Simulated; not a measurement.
**Ga: equation of state with r2SCAN**

The system is Ga.

```
Ga
1.0
    -1.38440    1.38440    2.31122
     1.38440   -1.38440    2.31122
     1.38440    1.38440   -2.31122
Ga
1
Direct
  0.00000 0.00000 0.00000
```

This isn't the form of Ga at room conditions, which is orthorhombic.

* Program: an electronic-structure code
* Task: equation of state
* Functional: r2SCAN
* Potentials or basis: all-electron LAPW, scalar-relativistic
* Basis error allowed: 0.001 eV/atom
* k mesh: 13 × 13 × 13
* Occupations: fermi-dirac, width 0.05 eV
* Spin: no spin polarisation

```yaml
Equilibrium_volume: 17.78 Å³/atom
Bulk_modulus_at_fixed_shape_and_positions: 62 GPa
Pressure_derivative_of_the_bulk_modulus: 4.9
```

Energy against volume, from the lowest point:
```tsv
volume (Å³/atom)	energy (meV/atom)
16.655	15.57
17.010	7.00
17.364	1.93
17.718	0.00
18.073	0.88
18.427	4.25
18.781	9.80
```

All runs of the series together: 81 s on 1 thread of Arm Neoverse V2, with other jobs on the host.

Caveat: the cell was scaled at fixed shape and fractional positions, which overstates the stiffness of a crystal with free parameters, most of all of layers and chains.
